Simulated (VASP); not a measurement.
# AlP (F-43m) in VASP: a series of runs

One crystal, AlP, is run at these levels: PBE; tasks: G0W0 quasiparticle levels.

Program: VASP 6.6.1. These are calculated values, not measurements. Logs are shortened: lines on timing, memory, paths and dates and some standing lists are left out, and cuts for length are marked.

**1. The structure**

The structure is cubic, space group F-43m (No. 216). The conventional cell has a = 5.451 Å, b = 5.451 Å, c = 5.451 Å, α = 90.00°, β = 90.00°, γ = 90.00°. P (site symmetry -43m) is surrounded by 4 Al at 2.36 Å. Around Al (site symmetry -43m) lie 4 P at 2.36 Å.

**2. G0W0 quasiparticle levels, PBE**

POSCAR

```
AlP
1.0
    0.0000000000      2.7255000000      2.7255000000
    2.7255000000      0.0000000000      2.7255000000
    2.7255000000      2.7255000000      0.0000000000
P Al
1 1
Direct
    0.7500000000      0.7500000000      0.7500000000
    0.0000000000      0.0000000000      0.0000000000
```

INCAR.step1

```
SYSTEM = AlP
ALGO = Normal
EDIFF = 1E-8
ENCUT = 450
GGA = PE
ISMEAR = 0
LASPH = .True.
LCHARG = .False.
LREAL = .False.
LWAVE = .True.
NELM = 80
PREC = Accurate
SIGMA = 0.01
```

INCAR.step2

```
SYSTEM = AlP
ALGO = Exact
EDIFF = 1E-8
ENCUT = 450
GGA = PE
ISMEAR = 0
ISTART = 1
LASPH = .True.
LCHARG = .False.
LOPTICS = .True.
LREAL = .False.
LWAVE = .True.
NBANDS = 28
NELM = 1
PREC = Accurate
SIGMA = 0.01
```

INCAR.step3

```
SYSTEM = AlP
ALGO = EVGW0
EDIFF = 1E-8
ENCUT = 450
ENCUTGW = 100
GGA = PE
ISMEAR = 0
ISTART = 1
LASPH = .True.
LCHARG = .False.
LREAL = .False.
LWAVE = .False.
NBANDS = 28
NBANDSGW = 12
NELMGW = 1
NOMEGA = 48
PREC = Accurate
PRECFOCK = Fast
SIGMA = 0.01
```

KPOINTS

```
k-points
0
Gamma
  3 3 3
  0 0 0
```

Potentials or basis: VASP PAW PBE potentials, release 64 (P_GW, Al_GW).

On the command line:

```
> cat potpaw_PBE.64/P_GW/POTCAR potpaw_PBE.64/Al_GW/POTCAR > POTCAR
> cp INCAR.step1 INCAR
> mpirun -np 1 vasp_std > vasp.out
> cp INCAR.step2 INCAR
> mpirun -np 1 vasp_std > vasp.out
> cp INCAR.step3 INCAR
> mpirun -np 1 vasp_std > vasp.out
```

OUTCAR:

```text
SYSTEM = AlP
   EDIFF = 1E-8
   ENCUT = 450
   ENCUTGW = 100
   GGA = PE
   ISMEAR = 0
   ISTART = 1
   LASPH = .True.
   LREAL = .False.
   NELMGW = 1
   PREC = Accurate
   PRECFOCK = Fast

 Found      4 irreducible k-points:

 Following reciprocal coordinates:
            Coordinates               Weight
  0.000000  0.000000  0.000000      1.000000
  0.333333  0.000000  0.000000      8.000000
  0.333333  0.333333  0.000000      6.000000
 -0.333333  0.333333  0.000000     12.000000
   k-points           NKPTS =      4   k-points in BZ     NKDIM =     27   number of bands    NBANDS=     28
   number of dos      NEDOS =    301   number of ions     NIONS =      2
   total plane-waves  NPLWV =  21952
   dimension x,y,z NGX =    28 NGY =   28 NGZ =   28
   dimension x,y,z NGXF=    56 NGYF=   56 NGZF=   56
   ions per type =               1   1
   NGX,Y,Z   is equivalent  to a cutoff of  12.08, 12.08, 12.08 a.u.
   NGXF,Y,Z  is equivalent  to a cutoff of  24.15, 24.15, 24.15 a.u.
 SYSTEM =  AlP
   PREC   = accura    normal or accurate (medium, high low for compatibility)
   ISTART =      1    job   : 0-new  1-cont  2-samecut
   ICHARG =      0    charge: 1-file 2-atom 10-const
   ISPIN  =      1    spin polarized calculation?
   LNONCOLLINEAR =      F non collinear calculations
   LSORBIT =      F    spin-orbit coupling
   LASPH  =      T    aspherical Exc in radial PAW
   ENCUT  =  450.0 eV  33.07 Ry    5.75 a.u.   6.67  6.67  6.67*2*pi/ulx,y,z
   NELM   =     60;   NELMIN=  2; NELMDL=  0     # of ELM steps
   EDIFF  = 0.1E-07   stopping-criterion for ELM
   LREAL  =      F    real-space projection
   EDIFFG = 0.1E-06   stopping-criterion for IOM
   NSW    =      0    number of steps for IOM
   IBRION =     -1    ionic relax: 0-MD 1-quasi-New 2-CG
   NFREE  =      0    steps in history (QN), initial steepest desc. (CG)
   ISIF   =      0    stress and relaxation
   ISYM   =      3    0-nonsym 1-usesym 2-fastsym
   POTIM  = 0.5000    time-step for ionic-motion
   TEBEG  =    0.0;   TEEND  =   0.0 temperature during run
   PSTRESS=    0.0 pullay stress
   NELECT =       8.0000    total number of electrons
   NUPDOWN=      -1.0000    fix difference up-down
   EMIN   =  10.00;   EMAX   =-10.00  energy-range for DOS
   EFERMI =   0.00;   METHOD = LEGACY
   ISMEAR =     0;   SIGMA  =   0.01  broadening in eV -4-tet -1-fermi 0-gaus
   EFERMI_NEDOS =   21; number of points for ismear=-14 and -15
   IALGO  =     38    algorithm
   IMIX   =      4    mixing-type and parameters
     AMIX     =   0.40;   BMIX     =  1.00
     AMIX_MAG =   1.60;   BMIX_MAG =  1.00
  volume/ion in A,a.u.               =      20.25       136.63
  Fermi-wavevector in a.u.,A,eV,Ry     =   0.953488  1.801831 12.369596  0.909140
  Thomas-Fermi vector in A             =   2.082148
   LORBIT       =      0    0 simple, 1 ext, 2 COOP (PROOUT), +10 PAW based schemes
   GGA     = PE    functional components
   LHFCALC =     T    Hartree Fock is set to
   PRECFOCK=fast      Normal, Fast or Accurate (Low or Medium for compatibility)
   ENCUT4O =  -1.0   cutoff for four orbital integrals eV
   NKREDX  =     1    reduce k-point grid by
   NKREDY  =     1    reduce k-point grid by
   NKREDZ  =     1    reduce k-point grid by
   AEXX    =    1.0000 exact exchange contribution
   HFSCREEN=    0.0000 screening length (either q_TF or 0.3 A-1)
   HFSCREENC=   0.0000 screening length for correlation (either q_TF or 0.3 A-1)
   ENCUTFOCK=  -1.0 apply spherical cutoff to Coloumb kernel
   IVDW    =     0    specifies the selected vdW correction
   LEPSILON=     F    determine dielectric tensor
   LRPA    =     F    only Hartree local field effects (RPA)
   LRPAFORCE           =     F    calculate RPA forces
   ENCUTGW             = 100.0    cutoff for response function in eV
   ENCUTGWSOFT         =  80.0    soft cutoff for Coulomb kernel in GW response function in eV
   ENCUTLF             =  -1.0    cutoff for local field effects
   NELMGW              =     1    number of iterations in solving QP/BSE equation
   NELMHF              =     1    number of iterations in the inner HF iteration
   NKREDLFX            =     1    NKREDLFY  =   1   NKREDLFZ  =   1
 non-spin polarized calculation
 Gauss-broadening in eV      SIGMA  =   0.01
  energy-cutoff  :      450.00
  volume of cell :       40.49
 maximum number of plane-waves:       893
 NGX is ok and might be reduce to    28
  NGX = 16; NGY = 16; NGZ = 16
   NGX = 13   NGY = 13   NGZ = 13
 maximum number of plane-waves:        92
 NGX is ok and might be reduce to    14

 QP shifts <psi_nk| G(iteration)W_0 |psi_nk>: iteration 1
 for sc-GW calculations column KS-energies equals QP-energies in previous step
 and V_xc(KS)=  KS-energies - (<T + V_ion + V_H > + <T+V_H+V_ion>^1  + <V_x>^1)

 k-point   1 :       0.0000    0.0000    0.0000
  band No.  KS-energies  QP-energies   sigma(KS)   V_xc(KS)     V^pw_x(r,r')   Z            occupation Imag(sigma)

      1      -7.5325      -7.8179     -11.4445     -11.0661     -18.3884       0.7544       2.0000       1.4322
      2       4.0186       3.8611     -12.1918     -11.9873     -14.4720       0.7702       2.0000       0.0862
      3       4.0186       3.8611     -12.1918     -11.9873     -14.4720       0.7702       2.0000       0.0862
      4       4.0186       3.8611     -12.1918     -11.9873     -14.4720       0.7702       2.0000       0.0862
      5       7.3455       8.0323      -9.2393     -10.1275      -5.2000       0.7734       0.0000      -0.0959
      6       8.5126       9.2532      -8.6747      -9.6479      -4.7204       0.7610       0.0000      -0.1003
      7       8.5126       9.2532      -8.6747      -9.6479      -4.7204       0.7610       0.0000      -0.1003
      8       8.5126       9.2532      -8.6747      -9.6479      -4.7204       0.7610       0.0000      -0.1003
      9      12.7747      13.7284      -8.6937      -9.9378      -4.1382       0.7666       0.0000      -0.1812
     10      12.7747      13.7284      -8.6937      -9.9378      -4.1382       0.7666       0.0000      -0.1812
     11      14.2953      14.6364      -7.2944      -7.7231      -2.1975       0.7957       0.0000      -0.4188
     12      16.2347      16.6706      -7.4122      -7.9861      -2.0547       0.7594       0.0000      -0.6072

 k-point   2 :       0.3333    0.0000    0.0000
  band No.  KS-energies  QP-energies   sigma(KS)   V_xc(KS)     V^pw_x(r,r')   Z            occupation Imag(sigma)

      1      -6.4231      -6.5942     -11.6951     -11.4445     -18.3317       0.6824       2.0000       1.0994
      2      -0.3697      -0.7721     -11.0155     -10.4656     -14.3445       0.7318       2.0000       0.2006
      3       3.3930       3.1810     -11.9847     -11.7084     -14.3647       0.7672       2.0000       0.0870
      4       3.3930       3.1810     -11.9847     -11.7084     -14.3647       0.7672       2.0000       0.0870
      5       7.0417       7.7040      -8.7948      -9.6493      -4.9779       0.7751       0.0000      -0.0852
      6       8.9975       9.7090      -8.5147      -9.4455      -4.4446       0.7644       0.0000      -0.1120
      7       8.9975       9.7090      -8.5147      -9.4455      -4.4446       0.7644       0.0000      -0.1120
      8      11.9581      12.4934      -8.7905      -9.5116      -3.9971       0.7424       0.0000      -0.2374
      9      13.0822      13.8970      -8.6536      -9.7322      -3.9048       0.7555       0.0000      -0.2637
     10      13.0822      13.8970      -8.6536      -9.7322      -3.9048       0.7555       0.0000      -0.2637
     11      14.3335      14.7751      -7.7376      -8.3012      -2.6728       0.7835       0.0000      -0.4020
     12      19.3092      19.9855      -8.2356      -9.1573      -2.4778       0.7338       0.0000      -0.7521

 k-point   3 :       0.3333    0.3333    0.0000
  band No.  KS-energies  QP-energies   sigma(KS)   V_xc(KS)     V^pw_x(r,r')   Z            occupation Imag(sigma)

      1      -6.0259      -6.1967     -11.8285     -11.5766     -18.3027       0.6781       2.0000       0.9930
      2      -0.0355      -0.3785     -11.3722     -10.9059     -14.6450       0.7356       2.0000       0.1885
      3       2.2577       1.9449     -11.5511     -11.1367     -14.1656       0.7548       2.0000       0.1031
      4       2.2577       1.9449     -11.5511     -11.1367     -14.1656       0.7548       2.0000       0.1031
      5       6.1650       6.6136      -8.0298      -8.6047      -4.3766       0.7805       0.0000      -0.0801
      6       7.1497       7.7129      -8.2370      -8.9580      -4.4708       0.7810       0.0000      -0.0849
      7      12.4416      13.2986      -9.2608     -10.4213      -4.4706       0.7384       0.0000      -0.2474
      8      12.4416      13.2986      -9.2608     -10.4213      -4.4706       0.7384       0.0000      -0.2474
      9      13.6936      14.5341      -9.5332     -10.6444      -4.5671       0.7563       0.0000      -0.3084
     10      14.8508      15.8097      -8.8225     -10.1043      -3.8651       0.7481       0.0000      -0.3555
     11      18.3876      19.2544      -8.7871      -9.9633      -2.9702       0.7370       0.0000      -0.7794
     12      18.3876      19.2544      -8.7871      -9.9633      -2.9702       0.7370       0.0000      -0.7794

 k-point   4 :      -0.3333    0.3333    0.0000
  band No.  KS-energies  QP-energies   sigma(KS)   V_xc(KS)     V^pw_x(r,r')   Z            occupation Imag(sigma)

      1      -5.3117      -5.4568     -12.2695     -12.0561     -18.5217       0.6798       2.0000       0.8705
      2      -0.9402      -1.3569     -10.9891     -10.4171     -14.5550       0.7284       2.0000       0.2251
      3       0.4339       0.0153     -10.7197     -10.1583     -13.5865       0.7459       2.0000       0.1502
      4       2.5228       2.2351     -11.6558     -11.2765     -14.1946       0.7585       2.0000       0.0981
      5       6.7839       7.2866      -8.1401      -8.7830      -4.3897       0.7820       0.0000      -0.0843
      6      10.4000      11.1313      -9.1029     -10.0455      -4.9274       0.7758       0.0000      -0.1496
      7      11.5511      12.3197      -8.8000      -9.8324      -4.1493       0.7445       0.0000      -0.2149
      8      11.8214      12.6971      -9.4831     -10.6622      -5.0235       0.7427       0.0000      -0.1909
      9      12.9114      13.7455      -8.7069      -9.8046      -4.0419       0.7598       0.0000      -0.2472
     10      12.9183      13.5418      -8.4933      -9.3301      -3.2712       0.7451       0.0000      -0.3267
     11      19.2473      19.8758      -7.8982      -8.7317      -2.4092       0.7541       0.0000      -0.7346
     12      19.7016      20.2814      -7.9577      -8.7127      -2.3057       0.7680       0.0000      -0.8427
```

Run time: 18 s. Hardware: 1 thread of Intel Xeon Platinum 8559C (Emerald Rapids), shared host; peak memory 0.24 GiB.

The run converged, but some of its settings lie outside the range that counts as converged, so its numbers aren't taken as properties of the crystal.

What came out:

* Band gap on the k mesh, mean-field level: 2.15 eV, indirect (least direct gap 3.33 eV)
* Quasiparticle gap: 2.75 eV
* Least direct quasiparticle gap: 4.17 eV

Caveat: the k mesh is coarse (spacing up to 0.67 Å⁻¹), so the values aren't converged; bands, screening cutoff and mesh are small and nothing is extrapolated, so the quasiparticle values aren't converged; an odd mesh through Γ misses points on the zone boundary, where band edges often lie.

**3. G0W0 quasiparticle levels, PBE**

POSCAR is that of step 2.

INCAR.step1 is that of step 2.

INCAR.step2: that of step 2 with these lines changed.

```diff
@@ -12,3 +12,3 @@
 LWAVE = .True.
-NBANDS = 28
+NBANDS = 52
 NELM = 1
```

INCAR.step3: that of step 2 with these lines changed.

```diff
@@ -12,3 +12,3 @@
 LWAVE = .False.
-NBANDS = 28
+NBANDS = 52
 NBANDSGW = 12
```

KPOINTS is that of step 2.

Potentials or basis: VASP PAW PBE potentials, release 64 (P_GW, Al_GW).

On the command line:

```
> cat potpaw_PBE.64/P_GW/POTCAR potpaw_PBE.64/Al_GW/POTCAR > POTCAR
> cp INCAR.step1 INCAR
> mpirun -np 1 vasp_std > vasp.out
> cp INCAR.step2 INCAR
> mpirun -np 1 vasp_std > vasp.out
> cp INCAR.step3 INCAR
> mpirun -np 1 vasp_std > vasp.out
```

OUTCAR:

```text
SYSTEM = AlP
   EDIFF = 1E-8
   ENCUT = 450
   ENCUTGW = 100
   GGA = PE
   ISMEAR = 0
   ISTART = 1
   LASPH = .True.
   LREAL = .False.
   NELMGW = 1
   PREC = Accurate
   PRECFOCK = Fast

 Found      4 irreducible k-points:

 Following reciprocal coordinates:
            Coordinates               Weight
  0.000000  0.000000  0.000000      1.000000
  0.333333  0.000000  0.000000      8.000000
  0.333333  0.333333  0.000000      6.000000
 -0.333333  0.333333  0.000000     12.000000
   k-points           NKPTS =      4   k-points in BZ     NKDIM =     27   number of bands    NBANDS=     52
   number of dos      NEDOS =    301   number of ions     NIONS =      2
   total plane-waves  NPLWV =  21952
   dimension x,y,z NGX =    28 NGY =   28 NGZ =   28
   dimension x,y,z NGXF=    56 NGYF=   56 NGZF=   56
   ions per type =               1   1
   NGX,Y,Z   is equivalent  to a cutoff of  12.08, 12.08, 12.08 a.u.
   NGXF,Y,Z  is equivalent  to a cutoff of  24.15, 24.15, 24.15 a.u.
[... 55 lines left out ...]
   NKREDLFX            =     1    NKREDLFY  =   1   NKREDLFZ  =   1
 non-spin polarized calculation
 Gauss-broadening in eV      SIGMA  =   0.01
  energy-cutoff  :      450.00
  volume of cell :       40.49
 maximum number of plane-waves:       893
 NGX is ok and might be reduce to    28
  NGX = 16; NGY = 16; NGZ = 16
   NGX = 13   NGY = 13   NGZ = 13
 maximum number of plane-waves:        92
 NGX is ok and might be reduce to    14

 QP shifts <psi_nk| G(iteration)W_0 |psi_nk>: iteration 1
 for sc-GW calculations column KS-energies equals QP-energies in previous step
 and V_xc(KS)=  KS-energies - (<T + V_ion + V_H > + <T+V_H+V_ion>^1  + <V_x>^1)

 k-point   1 :       0.0000    0.0000    0.0000
  band No.  KS-energies  QP-energies   sigma(KS)   V_xc(KS)     V^pw_x(r,r')   Z            occupation Imag(sigma)

      1      -7.5325      -8.0038     -11.6927     -11.0661     -18.3884       0.7521       2.0000       1.4143
      2       4.0186       3.6295     -12.4938     -11.9873     -14.4720       0.7683       2.0000       0.0751
      3       4.0186       3.6295     -12.4938     -11.9873     -14.4720       0.7683       2.0000       0.0751
      4       4.0186       3.6295     -12.4938     -11.9873     -14.4720       0.7683       2.0000       0.0751
      5       7.3455       7.8271      -9.5036     -10.1275      -5.2000       0.7720       0.0000      -0.0995
      6       8.5126       9.0152      -8.9865      -9.6479      -4.7204       0.7599       0.0000      -0.1015
      7       8.5126       9.0152      -8.9865      -9.6479      -4.7204       0.7599       0.0000      -0.1015
      8       8.5126       9.0152      -8.9865      -9.6479      -4.7204       0.7599       0.0000      -0.1015
      9      12.7747      13.4039      -9.1126      -9.9378      -4.1382       0.7625       0.0000      -0.1762
     10      12.7747      13.4039      -9.1126      -9.9378      -4.1382       0.7625       0.0000      -0.1762
     11      14.2953      14.3812      -7.6147      -7.7231      -2.1975       0.7924       0.0000      -0.4118
     12      16.2347      16.3630      -7.8174      -7.9861      -2.0547       0.7603       0.0000      -0.5988
[... 36 lines left out ...]
      1      -5.3117      -5.6382     -12.5368     -12.0561     -18.5217       0.6791       2.0000       0.8606
      2      -0.9402      -1.5231     -11.2213     -10.4171     -14.5550       0.7248       2.0000       0.2130
      3       0.4339      -0.1632     -10.9628     -10.1583     -13.5865       0.7423       2.0000       0.1360
      4       2.5228       2.0281     -11.9309     -11.2765     -14.1946       0.7560       2.0000       0.0854
      5       6.7839       7.0773      -8.4057      -8.7830      -4.3897       0.7777       0.0000      -0.0862
      6      10.4000      10.8719      -9.4356     -10.0455      -4.9274       0.7739       0.0000      -0.1493
      7      11.5511      12.0533      -9.1540      -9.8324      -4.1493       0.7403       0.0000      -0.2120
      8      11.8214      12.4192      -9.8491     -10.6622      -5.0235       0.7352       0.0000      -0.1873
      9      12.9114      13.4414      -9.1042      -9.8046      -4.0419       0.7566       0.0000      -0.2415
     10      12.9183      13.2865      -8.8351      -9.3301      -3.2712       0.7438       0.0000      -0.3227
     11      19.2473      19.5190      -8.3728      -8.7317      -2.4092       0.7571       0.0000      -0.7240
     12      19.7016      19.9192      -8.4266      -8.7127      -2.3057       0.7605       0.0000      -0.8326
```

OUTCAR.step1:

```text
SYSTEM = AlP
   EDIFF = 1E-8
   ENCUT = 450
   GGA = PE
   ISMEAR = 0
   LASPH = .True.
   LREAL = .False.
[... 151 lines left out ...]
      4.08825      4.08825      4.08825         0.000000      0.000000     -0.000000
      0.00000      0.00000      0.00000        -0.000000     -0.000000      0.000000
 -----------------------------------------------------------------------------------
    total drift:                                0.000000      0.000000      0.000000

  FREE ENERGIE OF THE ION-ELECTRON SYSTEM (eV)
  ---------------------------------------------------
  free  energy   TOTEN  =        -9.9912697340 eV

  energy  without entropy=       -9.9912697340  energy(sigma->0) =       -9.99126973
```

Wall time 24 s (1 thread of Intel Xeon Platinum 8559C (Emerald Rapids), shared host); peak memory 0.24 GiB.

These settings aren't checked as converged: the numbers below hold their error.

What came out:

```yaml
Band_gap_on_the_k_mesh_mean-field_level: 2.15 eV, indirect (least direct gap 3.33 eV)
Quasiparticle_gap: 2.79 eV
Least_direct_quasiparticle_gap: 4.20 eV
```

Caveat: the k mesh is coarse (spacing up to 0.67 Å⁻¹), so the values aren't converged; bands, screening cutoff and mesh are small and nothing is extrapolated, so the quasiparticle values aren't converged; an odd mesh through Γ misses points on the zone boundary, where band edges often lie.

(Part 1 of 3 ends here.)
